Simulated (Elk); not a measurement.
## NdSiRu: levels along high-symmetry lines

```xyz
6
Lattice="4.1970 0.0000 0.0000 0.0000 4.1970 0.0000 0.0000 0.0000 6.8070" Properties=species:S:1:pos:R:3 pbc="T T T"
Nd    2.0985    0.0000    4.6220
Nd    0.0000    2.0985    2.1850
Si    2.0985    0.0000    1.1912
Si    0.0000    2.0985    5.6158
Ru    0.0000    0.0000    0.0000
Ru    2.0985    2.0985    0.0000
```

Atoms are numbered in the order listed.

The cell comes from COD entry 1536462, which wasn't checked; take it as a given geometry.

Where the f shell is localised, expect the real compound to differ from this run without U.

Runs of this kind can end on a higher state of the open shell or of the magnetic order, so this needn't be the ground state of the method.

Spin–orbit coupling is left out, though it moves levels of the heavy atoms by tenths of an eV or more.

Theory: DFT, PBE, all-electron APW+lo, Dirac cores, scalar-relativistic bands in Elk 11.2.3 with local patches.

Settings: a Γ-centred 7×7×4 k mesh, Fermi–Dirac smearing of 0.0272 eV, R·Kmax = 7.5 on the mean sphere radius, lmax = 10, spin-polarised from start moments Nd1 up, Nd2 up, ending with a cell moment of 7.37 μB; Elk's stock basis has no local orbital for empty d or f shells, so empty levels can lie too high; no run of a second program bears this one out, and levels, gaps and moments can depend on Elk's basis and start.

Points in fractions of the reciprocal vectors of this cell: Γ (0, 0, 0), X (0, 0.5, 0), M (0.5, 0.5, 0), Z (0, 0, 0.5), R (0, 0.5, 0.5), A (0.5, 0.5, 0.5). The path joins them by straight lines in the order Γ–X–M–Γ–Z–R–A–Z–X; legs that retrace an earlier one aren't tabulated. Energies are in eV from the Fermi level.

**Question.** Is there a gap?

**Answer.** none: bands cross the Fermi level, a metal.

**Question.** List the levels between -8 and 6 eV at the symmetry points.

**Answer.** 
Γ spin-up: -4.89, -4.05 (×2), -3.96, -3.91, -2.72, -2.18 (×2), -0.80, -0.70, -0.60, -0.56, -0.55, -0.48, -0.31, -0.26 (×2), 0.03, 0.08, 0.20, 0.48, 0.54, 0.56, 0.65, 0.67, 0.70, 0.74, 1.16 (×2), 1.53, 2.63, 2.77, 3.09, 3.10, 3.32, 4.38, 4.39, 4.40, 4.89, 4.90
Γ spin-down: -4.72, -4.00 (×2), -3.99, -3.76, -2.40, -2.14 (×2), -0.35, -0.27 (×2), -0.01, 1.00, 1.09, 1.13, 1.44, 1.85, 1.88, 1.92, 1.94, 1.94, 1.99, 2.18, 2.20, 2.42, 2.56, 2.65, 2.74, 2.83, 3.03, 3.45, 3.47, 3.80, 3.81, 4.02, 4.82, 4.84, 5.02, 5.54, 5.55
X spin-up: -3.97 (×2), -3.77 (×2), -3.13 (×2), -2.44 (×2), -2.24 (×2), -1.44, -1.44, -0.70 (×2), -0.42, -0.41, -0.25, -0.24, -0.11, -0.08, 0.09, 0.10, 0.42, 0.44, 0.62, 0.63, 0.70, 0.70, 1.46, 1.47, 3.09 (×2), 3.34, 3.35, 4.11, 4.12, 4.93 (×2), 5.90 (×2)
X spin-down: -7.99 (×2), -3.77 (×2), -3.73 (×2), -3.04 (×2), -2.39 (×2), -2.13 (×2), -1.20 (×2), -0.11 (×2), 1.42, 1.43, 1.87, 1.87, 1.96, 1.97, 2.17, 2.18, 2.31, 2.33, 2.65, 2.66, 2.71, 2.74, 2.86, 2.89, 3.64 (×2), 3.82, 3.82, 4.83, 4.83, 5.53 (×2)
M spin-up: -7.92 (×2), -5.10 (×2), -2.74 (×2), -2.49 (×2), -2.23 (×2), -1.42 (×2), -1.15 (×2), -0.53 (×2), -0.25, -0.25, -0.20, -0.19, -0.15, -0.14, -0.06, -0.04, 0.17, 0.18, 0.51, 0.54, 0.58, 0.60, 0.65, 0.66, 1.74 (×2), 3.82 (×2), 4.73 (×2), 5.14 (×2)
M spin-down: -7.89 (×2), -5.03 (×2), -2.72 (×2), -2.35 (×2), -2.17 (×2), -1.20 (×2), -1.02 (×2), -0.23 (×2), 0.98 (×2), 1.70 (×2), 1.88, 1.90, 1.92, 1.97, 2.01, 2.06, 2.51, 2.52, 2.55, 2.57, 2.72, 2.74, 2.88, 2.90, 4.47 (×2), 5.58 (×2), 5.62 (×2)
Z spin-up: -4.94, -4.90, -4.03 (×2), -3.96, -2.42, -2.23 (×2), -1.06, -0.83, -0.58, -0.47, -0.46, -0.42, -0.24, -0.23, -0.21, -0.17, -0.09, -0.03, 0.33, 0.43, 0.49, 0.58, 0.67, 0.79, 0.82, 1.15, 1.51, 2.07 (×2), 2.23, 2.65, 3.83, 3.94, 5.17 (×2), 5.49, 5.80
Z spin-down: -4.79, -4.69, -3.99, -3.97 (×2), -2.18 (×3), -0.37, -0.23, -0.22 (×2), -0.18, 1.08, 1.62, 1.63, 1.80, 1.82, 2.04, 2.13, 2.20 (×2), 2.32, 2.38, 2.42, 2.42, 2.70, 2.89, 2.90, 3.01, 3.04, 3.12, 3.12, 4.50, 4.64, 5.47, 5.47, 5.78
R spin-up: -7.94 (×2), -4.21 (×2), -3.74 (×2), -3.53 (×2), -2.41 (×2), -2.01 (×2), -1.39 (×2), -0.56, -0.55, -0.38, -0.37, -0.29, -0.28, -0.06 (×2), 0.32, 0.33, 0.60, 0.63, 0.66, 0.70, 0.82, 0.83, 0.91, 0.93, 2.11 (×2), 4.35 (×2), 4.58 (×2), 5.19 (×2)
R spin-down: -7.89 (×2), -3.98 (×2), -3.71 (×2), -3.42 (×2), -2.36 (×2), -1.97 (×2), -1.19 (×2), 0.79 (×2), 0.98 (×2), 1.78 (×2), 1.92, 1.94, 1.97, 2.01, 2.16, 2.18, 2.56, 2.56, 2.73, 2.75, 2.81, 2.85, 3.27 (×2), 5.10 (×2), 5.16 (×2), 5.62 (×2)
A spin-up: -7.89 (×2), -5.10 (×2), -2.73 (×2), -2.55 (×2), -2.29 (×2), -1.54 (×2), -1.15 (×2), -0.51 (×2), -0.35, -0.31, -0.21, -0.19, -0.19, -0.17, -0.12, -0.09, 0.50 (×2), 0.52, 0.56, 0.57, 0.58, 0.65, 0.67, 1.70 (×2), 4.26 (×2), 4.79 (×2), 5.82 (×2), 5.92 (×2)
A spin-down: -7.86 (×2), -5.04 (×2), -2.71 (×2), -2.36 (×2), -2.23 (×2), -1.43 (×2), -1.02 (×2), -0.12 (×2), 1.19 (×2), 1.62, 1.63, 1.91 (×2), 1.93, 1.96, 2.00, 2.03, 2.45, 2.47, 2.58, 2.66, 2.72 (×2), 2.80, 2.83, 5.01 (×2), 5.64 (×2)

Run time: the Elk run behind this (6 atoms in its input) needed 25 min of wall time on 2 threads (processor not recorded). The command was `OMP_NUM_THREADS=2 elk`.
